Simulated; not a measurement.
Take a crystal in which Ca has been replaced by Sr on all its sites, with the cell rescaled by a rough guess (in some cases also distorted within its space group) and nothing relaxed:

```
Sr As I
1.0
     2.36449    1.36514    7.87535
    -2.36449    1.36514    7.87535
     0.00000   -2.73027    7.87535
Sr As I
2 1 1
Direct
  0.24082 0.24082 0.24082
  0.75918 0.75918 0.75918
  0.50000 0.50000 0.50000
  0.00000 0.00000 0.00000
```

Method: DFT PBE, scalar-relativistic, plane waves, PAW.

Plane waves to 420 eV, a k mesh through Γ of 9×9×9 on the computed 4-atom cell and Gaussian smearing (0.02 eV); no spin polarisation.

Will this cell want to expand or contract, and how hard?

The pressure is -2.0 GPa (positive in compression), so the cell would contract.

Is it a metal on this mesh?

No: the gap is 0.83 eV, the least direct gap 0.83 eV.

What is its energy against the elements in their standard states?

-1.384 eV/atom at this unrelaxed geometry, with the elements in the same functional.

Spin-orbit coupling is left out, which matters for the bands of heavy elements. An odd mesh misses points on the zone edge, so a gap read on it can be too wide.

Time and hardware: 4 timed runs behind this needed 2.9 to 56 s of wall time each, on one thread (processor not recorded). Of these: PBE single point, 56 s. The program was a development build.
